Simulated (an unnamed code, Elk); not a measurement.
## Volume dependence in CdS by APW+lo

```xyz
2
Lattice="0.0000 2.9100 2.9100 2.9100 0.0000 2.9100 2.9100 2.9100 0.0000" Properties=species:S:1:pos:R:3 pbc="T T T"
Cd    0.0000    0.0000    0.0000
S     4.3650    4.3650    4.3650
```

Atoms are numbered in the order listed.

The cell is COD entry 1011260, as deposited and not checked against the literature; nothing was relaxed. It is an old determination, and later ones may differ.

These are results of DFT, PBE, all-electron APW+lo, Dirac cores, scalar-relativistic bands (Elk 11.2.3 with local patches), not measurements.

Numerical set-up: a Γ-centred 8×8×8 k mesh, Fermi–Dirac smearing of 0.0272 eV, R·Kmax = 8 on the mean sphere radius, lmax = 10, no spin polarisation; Elk's stock basis has no local orbital for empty d or f shells, so empty levels can lie too high; the unnamed code's LAPW agrees with Elk's plain run of this crystal within 0.15 eV in the gap (where the two part, Elk's levels and gaps are left out).

Sphere radii are held at Cd 2.37, S 2.01 bohr in all runs.

```csv
run,gap on the k mesh (eV),sphere charge Cd1 (e),sphere charge S2 (e)
V/V(cell) = 0.97,?,46.184,13.963
V/V(cell) = 1,?,46.161,13.945
V/V(cell) = 1.03,?,46.139,13.929
```

(1) Give the missing entry: row "V/V(cell) = 1.03", column "gap on the k mesh (eV)".

(2) Fill in "gap on the k mesh (eV)" for the row "V/V(cell) = 1".

(3) Fill in "gap on the k mesh (eV)" for the row "V/V(cell) = 0.97".

Results:

(1) 1.09.

(2) 1.15.

(3) 1.21.

Wall times with 2 atoms in the input: unnamed code, 21 s on one thread of Arm Neoverse V2. Time covers all that its run computed. The unnamed code was a development build.
